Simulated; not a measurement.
**Structure relaxation of Hf5Re24**

Level of theory: DFT PBE, scalar-relativistic, plane waves, PAW.

The start is a database structure of Hf5Re24, space group I-43m (No. 217).

The final relaxation ran on this input, with the default PAW datasets:

```yaml
crystal:
  lattice:
    - [-4.8649109896, 4.8649109896, 4.8649109896]
    - [4.8649109896, -4.8649109896, 4.8649109896]
    - [4.8649109896, 4.8649109896, -4.8649109896]
  atoms:
    - { symbol: Hf, position: [0.0, 0.62789637, 0.0] }
    - { symbol: Hf, position: [0.0, 0.0, 0.0] }
    - { symbol: Hf, position: [0.37210363, 0.37210363, 0.37210363] }
    - { symbol: Hf, position: [0.62789637, 0.0, 0.0] }
    - { symbol: Hf, position: [0.0, 0.0, 0.62789637] }
    - { symbol: Re, position: [0.60402717, 0.60402717, 0.2808656] }
    - { symbol: Re, position: [0.80643873, 0.80643873, 0.18193883] }
    - { symbol: Re, position: [0.80643873, 0.18193883, 0.80643873] }
    - { symbol: Re, position: [0.2808656, 0.60402717, 0.60402717] }
    - { symbol: Re, position: [0.0, 0.67683843, 0.39597283] }
    - { symbol: Re, position: [0.32316157, 0.7191344, 0.32316157] }
    - { symbol: Re, position: [0.67683843, 0.0, 0.39597283] }
    - { symbol: Re, position: [0.6244999, 0.81806117, 0.6244999] }
    - { symbol: Re, position: [0.32316157, 0.32316157, 0.7191344] }
    - { symbol: Re, position: [0.3755001, 0.19356127, 0.0] }
    - { symbol: Re, position: [0.39597283, 0.0, 0.67683843] }
    - { symbol: Re, position: [0.0, 0.39597283, 0.67683843] }
    - { symbol: Re, position: [0.3755001, 0.0, 0.19356127] }
    - { symbol: Re, position: [0.6244999, 0.6244999, 0.81806117] }
    - { symbol: Re, position: [0.39597283, 0.67683843, 0.0] }
    - { symbol: Re, position: [0.81806117, 0.6244999, 0.6244999] }
    - { symbol: Re, position: [0.0, 0.3755001, 0.19356127] }
    - { symbol: Re, position: [0.0, 0.19356127, 0.3755001] }
    - { symbol: Re, position: [0.67683843, 0.39597283, 0.0] }
    - { symbol: Re, position: [0.18193883, 0.80643873, 0.80643873] }
    - { symbol: Re, position: [0.60402717, 0.2808656, 0.60402717] }
    - { symbol: Re, position: [0.7191344, 0.32316157, 0.32316157] }
    - { symbol: Re, position: [0.19356127, 0.3755001, 0.0] }
    - { symbol: Re, position: [0.19356127, 0.0, 0.3755001] }
basis:
  ecutwfc: 420
kpoints:
  mp_grid: { grid: [6, 6, 6] }
hamiltonian:
  xc: pbe
scf:
  occupations: { method: gaussian, width: 0.1 }
output:
  forces: true
  stress: true
  eigenvalues: true
  write_density: true
  write_potential: true
  elf: true
  volumetric_format: npy
relax:
  adjacent_minimum: "off"
  f_tol: 0.01
  max_steps: 80
  cell: { stress_tol: 0.05 }
```

Launched as:

```bash
dft run input.yaml --threads 4 --pin off --max-ram 10240MiB --backend cpu --events-out ev --progress --plain --runs-dir out
```

It took 14 min on 4 threads of Arm Neoverse V2 (shared host), peak memory 3.7 GiB.

The program printed at the end:

```
SCF converged after 6 iterations
Free energy (F): -339447.822279 eV
Harris-Foulkes:  -339447.822279 eV  (|F-HF|=1.75e-10)
Internal energy: -339447.696787 eV  (E = F + TS)
E sigma→0 (E₀):  -339447.759533 eV
Entropy (-TS):   -0.125492 eV (-4.327 meV/atom)
Fermi energy:    23.161080 eV
--- Per-component energies (eV) ---
  E_band       = -1505.881017
  E_kinetic    = 15079.357066
  E_local      = -44623.722162  (includes V_loc(G=0)·N_el)
  E_nonlocal   = -5055.564530
  E_hartree    = 19025.961734
  E_xc         = -11191.797136
  E_vxc        = -8623.315584  (∫ρ·V_xc dr)
  E_paw        = -242455.444679  (= ΣΔE_a)
  E_vpaw       = 3665.441980  (= ΣTr[D̂ρ^β])
  E_aug_tail   = -0.001725  (compensation charges beyond the density's cutoff)
  E_ewald      = -70226.485354
  E_smearing   = -0.125492  (= −TS)
  E_closure    =  0.000000  (closes the sum)
  Σ components = -339447.822279   (vs F -339447.822279, Δ=0.00e0)
--- Forces (eV/Å), atoms counted from 1 ---
  atom   1  Hf     0.00062682    -0.00062682     0.00062682
  atom   2  Hf     0.00000000     0.00000000     0.00000000
  atom   3  Hf    -0.00062682    -0.00062682    -0.00062682
  atom   4  Hf    -0.00062682     0.00062682     0.00062682
  atom   5  Hf     0.00062682     0.00062682    -0.00062682
  atom   6  Re     0.00015149     0.00015149    -0.00138191
  atom   7  Re    -0.00000033    -0.00000033     0.00098605
  atom   8  Re    -0.00000033     0.00098605    -0.00000033
  atom   9  Re    -0.00138191     0.00015149     0.00015149
  atom  10  Re     0.00138191    -0.00015149     0.00015149
  atom  11  Re    -0.00015149    -0.00138191    -0.00015149
  atom  12  Re    -0.00015149     0.00138191     0.00015149
  atom  13  Re     0.00000033     0.00098605     0.00000033
  atom  14  Re    -0.00015149    -0.00015149    -0.00138191
  atom  15  Re     0.00000033    -0.00000033    -0.00098605
  atom  16  Re     0.00015149     0.00138191    -0.00015149
  atom  17  Re     0.00138191     0.00015149    -0.00015149
  atom  18  Re     0.00000033    -0.00098605    -0.00000033
  atom  19  Re     0.00000033     0.00000033     0.00098605
  atom  20  Re     0.00015149    -0.00015149     0.00138191
  atom  21  Re     0.00098605     0.00000033     0.00000033
  atom  22  Re    -0.00098605     0.00000033    -0.00000033
  atom  23  Re    -0.00098605    -0.00000033     0.00000033
  atom  24  Re    -0.00015149     0.00015149     0.00138191
  atom  25  Re     0.00098605    -0.00000033    -0.00000033
  atom  26  Re     0.00015149    -0.00138191     0.00015149
  atom  27  Re    -0.00138191    -0.00015149    -0.00015149
  atom  28  Re    -0.00000033     0.00000033    -0.00098605
  atom  29  Re    -0.00000033    -0.00098605     0.00000033
  max |Σ_I F_I| component: 7.25e-17 eV/Å
--- Stress (GPa, compression-positive) ---
        0.001743       0.000000       0.000000
        0.000000       0.001743       0.000000
        0.000000       0.000000       0.001743
  P = ⅓ Tr σ = 0.0017 GPa (0.017 kbar)
--- Relaxed structure (5 steps of the walk, 4 accepted, 1 SCFs on fresh bases) ---
  F+E_penalty+E_count = -339447.82227886 eV   max|allowed force component| = 1.382e-3 eV/Å   (the final SCF, on the basis selected at the relaxed cell)
  cell:  # Å, volume = 465.5953 Å³
    - [-4.882582, 4.882582, 4.882582]
    - [4.882582, -4.882582, 4.882582]
    - [4.882582, 4.882582, -4.882582]
  atoms:
    - { symbol: Hf, position: [0.0, 0.628813, 0.0] }
    - { symbol: Hf, position: [0.000000, 0.000000, 0.000000] }
    - { symbol: Hf, position: [0.371187, 0.371187, 0.371187] }
    - { symbol: Hf, position: [0.628813, 0.0, 0.0] }
    - { symbol: Hf, position: [0.0, 0.0, 0.628813] }
    - { symbol: Re, position: [0.604075, 0.604075, 0.280888] }
    - { symbol: Re, position: [0.806227, 0.806227, 0.182274] }
    - { symbol: Re, position: [0.806227, 0.182274, 0.806227] }
    - { symbol: Re, position: [0.280888, 0.604075, 0.604075] }
    - { symbol: Re, position: [0.0, 0.676813, 0.395925] }
    - { symbol: Re, position: [0.323187, 0.719112, 0.323187] }
    - { symbol: Re, position: [0.676813, 0.0, 0.395925] }
    - { symbol: Re, position: [0.623953, 0.817726, 0.623953] }
    - { symbol: Re, position: [0.323187, 0.323187, 0.719112] }
    - { symbol: Re, position: [0.376047, 0.193773, 0.0] }
    - { symbol: Re, position: [0.395925, 0.0, 0.676813] }
    - { symbol: Re, position: [0.0, 0.395925, 0.676813] }
    - { symbol: Re, position: [0.376047, 0.0, 0.193773] }
    - { symbol: Re, position: [0.623953, 0.623953, 0.817726] }
    - { symbol: Re, position: [0.395925, 0.676813, 0.0] }
    - { symbol: Re, position: [0.817726, 0.623953, 0.623953] }
    - { symbol: Re, position: [0.0, 0.376047, 0.193773] }
    - { symbol: Re, position: [0.0, 0.193773, 0.376047] }
    - { symbol: Re, position: [0.676813, 0.395925, 0.0] }
    - { symbol: Re, position: [0.182274, 0.806227, 0.806227] }
    - { symbol: Re, position: [0.604075, 0.280888, 0.604075] }
    - { symbol: Re, position: [0.719112, 0.323187, 0.323187] }
    - { symbol: Re, position: [0.193773, 0.376047, 0.0] }
    - { symbol: Re, position: [0.193773, 0.0, 0.376047] }
```

Total energies depend on the potentials used, so only differences within one code and one set of settings carry meaning.

The result has space group I-43m (No. 217). Around Hf on Wyckoff site c (4 atoms of the primitive cell) lie 3 Re at 2.79 Å, 12 Re at 3.02–3.24 Å and 1 Hf at 3.14 Å; Hf on Wyckoff site a (1 atom of the primitive cell) has 12 Re at 3.05 Å and 4 Hf at 3.14 Å; around Re on Wyckoff site g (12 atoms of the primitive cell) lie 1 Re at 2.55 Å, 10 Re at 2.77–2.93 Å, 1 Hf at 2.79 Å and 1 Hf at 3.24 Å; Re on Wyckoff site g (12 atoms of the primitive cell) is coordinated by 8 Re at 2.52–2.90 Å and 4 Hf at 3.02–3.10 Å.

Against the elements it lies at -0.25 eV/atom. The zero of energy is the elements' standard structures at the same level; no fitted shifts are applied.

The k mesh leaves about 4 meV/atom of noise in metals. Spin–orbit coupling is left out.

Symmetry constrained the relaxation, so the result can be a saddle point.